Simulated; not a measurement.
Run on EuP (Fm-3m) — spiral at q = 0

All numbers below come from DFT, LDA, all-electron LAPW, scalar-relativistic.

Command: `dft run input.yaml --threads 2 --pin off --max-ram 5120MiB --backend cpu --events-out ev --progress --plain --runs-dir out`

```yaml
crystal:
  lattice:
    - [0.0, 2.9580733393, 2.9580733393]
    - [2.9580733393, 0.0, 2.9580733393]
    - [2.9580733393, 2.9580733393, 0.0]
  atoms:
    - { symbol: Eu, position: [0.0, 0.0, 0.0], spin: 6.4, spin_axis: [1.0, 0.0, 0.0] }
    - { symbol: P, position: [0.5, 0.5, 0.5], spin: 0.2, spin_axis: [-1.0, 0.0, 0.0] }
magnetization:
  noncollinear: true
  spin_spiral: { q: [0.0, 0.0, 0.0] }
kpoints:
  mp_grid: { grid: [8, 8, 8] }
scf:
  occupations: { method: fermi_dirac, width: 0.05 }
hamiltonian:
  xc: lda
  pseudopotentials: { kind: all_electron, lapw: { basis_error: 0.0005 } }
output:
  eigenvalues: false
```

Log:

```
settings of this run that can trade accuracy for cost: output.eigenvalues: false. Do not mix this run's numbers with those of runs without the same settings; the input reference describes each key
LAPW: plane waves up to 7.631 Å⁻¹, error target 5.0e-4 eV per atom; small_component_spin mean_spin; P in spheres of 1.186 Å, 13 of its electrons in bands, Dirac shells []; Eu in spheres of 1.772 Å, 33 of its electrons in bands, Dirac shells [] (how accurate: hamiltonian.pseudopotentials.lapw.basis_error, Limitations)
band count auto-derived: 60 (N_el = 46.0; filled up to band 46; 56 by the electrons, moments and atoms)
Engine: dft
Pseudopotentials: kind: all_electron
Pseudopotential: Eu, LAPW, valence charge 33, lapw/all_electron/scalar/gaussian/Eu, Koelling and Harmon's equation, gaussian nucleus
Pseudopotential: P, LAPW, valence charge 13, lapw/all_electron/scalar/gaussian/P, Koelling and Harmon's equation, gaussian nucleus
Functional definition: SPW92
  exchange = slater_x
  correlation = pw_c
Crystal: 2 atoms, lattice volume = 51.767 Å³
Basis set: ecut = 221.8756451367034 eV, 387 PW (Γ), exchange–correlation at level 2
Bands: 60, of which v1, the nominal top of the filled ones, is band 46 counted from 1 (45 counted from 0)
Symmetry: 48 space group operations
k-points: 29 of 512
Spin spiral: q = (0, 0, 0) of the reciprocal vectors; moments are told in the frame that turns with it, a site's in that at the site
Non-local potential: Eu, projectors of the file, none
Non-local potential: P, projectors of the file, none
Initial density: superposition of atomic densities (chi_scale 0.1, normalization cell)
Starting moments: Σ|m| = 6.6 μB on 2 of 2 sites
Initial wavefunctions: plane waves of lowest kinetic energy (no species holds an atomic orbital)
Functional: x = slater, c = lda
iter 1 solved again at ethr=8.74e-3 eV; its pass at ethr=1.00e-1 eV (dr2=4.02e0 eV) is discarded
SCF iter   1: F=—  HF=-304155.230734 eV  |F-HF|=—  |Δ(HF+E_count)|=         —  Δρ=5.91e-2  dr2=4.02e0  dr2_m=8.59e-2  ethr=8.74e-3  |M|=5.48e0 ∫|m|=5.56e0 μB  β_m=0.30  ⟨swp⟩=2.0  Hψ=10577  notcnv=0
preconditioner: auto → Kerker (q_TF=auto, 2.675 Å⁻¹)  [metal: Δε(μ)=0.006 eV  Ē_g=10.875 eV  σ=0.050 eV  W_gap=0.03  n_scr=14 (ndim 8)  ℏωp=23.1 eV  f_vac=0.000  D(μ)=15.17/eV (n_scr^D=330)]
[...]
the basis was enlarged: its passes take 23.5 MiB over the memory plan, 2 of 2 planned eigensolver slots
[...]
SCF iter  21: F=-304152.338278 eV  HF=-304152.338278 eV  |F-HF|=3.13e-8  |Δ(HF+E_count)|=   1.58e-8  Δρ=2.36e-6  dr2=6.31e-9  dr2_m=2.37e-10  ethr=1.85e-10  |M|=6.28e0 ∫|m|=6.72e0 μB  β_m=0.90  ⟨swp⟩=2.0  Hψ=5113  notcnv=0
SCF iter  22: F=—  HF=-304152.338281 eV  |F-HF|=—  |Δ(HF+E_count)|=         —  Δρ=4.66e-7  dr2=2.14e-10  dr2_m=8.13e-12  ethr=1.37e-11  |M|=6.28e0 ∫|m|=6.72e0 μB  β_m=0.90  ⟨swp⟩=2.0  Hψ=5113  notcnv=0
the basis was enlarged: its passes take 28.6 MiB over the memory plan, 2 of 2 planned eigensolver slots
SCF iter  23: F=-304152.338281 eV  HF=-304152.338281 eV  |F-HF|=5.82e-11  |Δ(HF+E_count)|=   8.61e-9  Δρ=2.95e-7  dr2=1.04e-10  dr2_m=6.66e-12  ethr=9.63e-12 (applied; sched 1.00e-12)  |M|=6.28e0 ∫|m|=6.72e0 μB  ⟨swp⟩=2.0  Hψ=5113  notcnv=0
SCF 1 converged in 23 iterations: F = -304152.338281 eV  dr2 = 1.04e-10
WARN: this state was not checked for a lower one beside it: the run's test of it (scf.lower_state_search) could not run behind this SCF: none is made under non-collinear spin (noncollinear)
SCF converged after 23 iterations
Magnetization: |M| = 6.2752 μB,  M = (+6.2752, +0.0000, +0.0000) μB
Absolute magnetization: 6.7212 μB (∫|m|)
  site 0: m = (+6.4756, +0.0000, +0.0000) μB, |m| = 6.4756 μB  (R = 1.77 Å)
  site 1: m = (-0.1708, -0.0000, +0.0000) μB, |m| = 0.1708 μB  (R = 1.19 Å)
Free energy (F): -304152.338281 eV
Harris-Foulkes:  -304152.338281 eV  (|F-HF|=5.82e-11)
Internal energy: -304152.304027 eV  (E = F + TS)
E sigma→0 (E₀):  -304152.321154 eV
Entropy (-TS):   -0.034254 eV (-17.127 meV/atom)
Fermi energy:    10.513574 eV
--- Per-component energies (eV) ---
  E_band       = -3581.613000
  E_kinetic    = 328886.512332
  E_xc         = -7016.927023
  E_electrostatic = -626021.889336  (all electrons and nuclei)
  E_smearing   = -0.034254  (= −TS)
  E_closure    = 0.000000  (closes the sum)
  E_atoms      = -304133.533701  (free atoms, spherical and without spin; not in F)
  Σ components = -304152.338281   (vs F -304152.338281, Δ=0.00e0)
  Basis errors (estimates in eV, not in F): energy 9.7e-5 per atom: plane waves 7.5e-5 (4.2e-5 summed), levels above the bands 9.5e-39, relativity 3.1e-9, radial functions 2.3e-5, core shells 9.4e-9; eigenvalues (radial functions only) 1.3e-6; not estimated: angular momenta, meshes, grids; target (lapw.basis_error) 5.0e-4; muffin-tin radii P 1.186 Å, Eu 1.772 Å
settings of this run that can trade accuracy for cost: output.eigenvalues: false. Do not mix this run's numbers with those of runs without the same settings; the input reference describes each key
```

Site moments (μB): Eu1 6.48, P2 -0.17. Cell moment 6.28 μB in the turning frame.

Without U a semilocal functional puts the f levels too near the Fermi level, which can change moments and the order of magnetic states; site and cell moments are spin moments. Spin–orbit coupling is left out although heavy atoms are present. In at least one run the program's final test of stability wasn't made or came to no verdict. With open f shells a run can end in a state that isn't the lowest. The magnetic state is the one that this cell and start allow. It needn't be the compound's measured order, which may need a larger cell or be absent.

It took 2 min on 2 threads of Arm Neoverse V1, on a shared host, peak memory 0.65 GiB.
